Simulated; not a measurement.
**One atom moved along a line in MoP$_{2}$**

Theory: DFT PBEsol, scalar-relativistic, plane waves, PAW. Cutoff 420 eV, Γ-centred 16×16×10 k-points, Gaussian smearing of 0.15 eV. No spin polarisation. Energies are free energies at this smearing, counted from the undisturbed cell; pressure is positive in compression.

Reference structure (relaxed at this level; it needn't be the usual structure):

```yaml
crystal:
  lattice:
    - [1.56197, -5.56966, 0.00000]
    - [1.56197, 5.56966, 0.00000]
    - [0.00000, 0.00000, 4.95324]
  atoms:
    - { symbol: Mo, position: [0.90678, 0.09322, 0.49768] }
    - { symbol: Mo, position: [0.09322, 0.90678, 0.99768] }
    - { symbol: P, position: [0.56990, 0.43010, 0.37992] }
    - { symbol: P, position: [0.43010, 0.56990, 0.87992] }
    - { symbol: P, position: [0.29680, 0.70320, 0.19740] }
    - { symbol: P, position: [0.70320, 0.29680, 0.69740] }
```

Atom 1 (Mo) is moved by x along the Cartesian unit vector (-0.633, -0.737, -0.237); the cell and all other atoms stay fixed. The cell is metallic on the mesh throughout.

| x (Å) | ΔE (meV/cell) | force along x on the moved atoms (eV/Å) | pressure (GPa) |
| --- | --- | --- | --- |
| -0.6000 | 3006.8 | 9.95 | 16.6 |
| -0.4000 | 1347.7 | 6.63 | 7.8 |
| -0.2000 | 346.8 | 3.40 | 2.1 |
| 0.0000 | 0.0 | -0.01 | 0.0 |
| 0.4000 | 1758.5 | -9.79 | 8.2 |
| 0.6000 | 4524.0 | -18.68 | 20.0 |

Cost: 6 runs of about 8.2 core-minutes in all, on AMD EPYC 9R45 (Zen 5) (shared hosts).